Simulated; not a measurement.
Settings and field gradients in BH3O3

Cell: a measured structure from the Crystallography Open Database (COD), its atoms then relaxed with PBE in this cell.

```xyz
42
Lattice="7.0453 0.0000 0.0000 -3.5227 6.1014 0.0000 0.0000 0.0000 9.5608" Properties=species:S:1:pos:R:3 pbc="T T T"
B    -0.9701    3.9186    2.8384
B     0.6141    3.3020    9.2122
B     0.3560    4.9823    6.0253
B     2.5476    1.8823    2.9335
B     4.1414    1.2652    9.3074
B     3.8790    2.9539    6.1205
H    -2.1851    5.5132    2.8716
H    -0.1594    1.4524    9.2454
H     2.3445    5.2372    6.0585
H     5.3060    2.0670    2.8519
H     2.6022    3.5616    9.2258
H     2.6597    0.4728    6.0389
H     1.0213    4.1723    2.8926
H    -0.6013    4.8997    9.2664
H    -0.4200    3.1308    6.0795
H     3.7652    0.2877    2.9089
H     4.9135    3.1169    9.2828
H     1.8892    2.6967    6.0958
H     0.5599    1.6277    2.9366
H     1.8331    5.7724    9.3104
H    -2.3930    4.8027    6.1235
H     3.3220    3.7329    2.8517
H     2.1516    1.0105    9.2255
H     5.0944    1.3581    6.0386
O    -2.2098    4.5174    2.8144
O     0.7154    1.9290    9.1882
O     1.4944    5.7565    6.0013
O    -0.8654    2.5459    2.8338
O     1.7505    4.0791    9.2077
O    -0.8852    5.5779    6.0208
O     0.1699    4.6932    2.8792
O    -0.6267    3.9020    9.2531
O     0.4568    3.6077    6.0662
O     3.7895    1.2851    2.9090
O     4.0376    2.6392    9.2829
O     2.7408    2.1771    6.0959
O     1.4103    1.1079    2.9784
O     5.3807    0.6674    9.3522
O     3.7769    4.3261    6.1653
O     2.4473    3.2558    2.9002
O     3.0021    0.4916    9.2741
O     5.1186    2.3541    6.0872
```

Atoms are numbered from 1 in the order listed; like atoms form one site, named after its first atom.

Reference run. All values are calculated (DFT, PBE, plane waves and PAW, scalar-relativistic, 420 eV cutoff, Γ-centred 3×3×2 k-points, Fermi–Dirac smearing 0.02 eV), not measured.

It gives V_zz (10²¹ V/m²) O28 10.06 (η 0.63), H10 2.96 (η 0.12), B 2.28 (η 0.01), among others. Each of these runs changes the input as listed (caps on SCF iterations aside):

A. basis.ecutwfc: not typed → 800 eV; basis.ecutrho_ratio: not typed → 12; scf.initial_density.chi_scale: not typed → 0.1
B. kpoints.mp_grid.grid: [3, 3, 2] → [1, 1, 1]

Problem. Which of these changes matter for the gradients?

Solution. 

```tsv
run	O28 V_zz (η)	H10 V_zz (η)	B V_zz (η)	largest change of a gradient tensor, all atoms	note
A	10.06 (0.63)	2.91 (0.12)	2.28 (0.01)	0.06	converged
B	10.12 (0.54)	2.95 (0.12)	2.27 (0.01)	0.73	converged; mesh coarser than the reference's
```

Run B moves them most, on O25 (V_zz from 9.98 to 10.03). Run B holds the Γ point alone as its k-mesh, so its numbers aren't properties of the crystal.

Run A changes basis.ecutwfc, basis.ecutrho_ratio together, so the table can't tell their shares apart.

Timing: 3 timed runs behind this (inputs of 42 atoms) took 14 s to 3.5 min of wall time each, on one thread of Arm Neoverse V1. Launch command: `dft run input.yaml --threads 1 --pin off --max-ram 3072MiB --backend cpu --events-out ev --progress --plain --runs-dir out`. The hosts were shared, so the times are rough. The program was a development build.
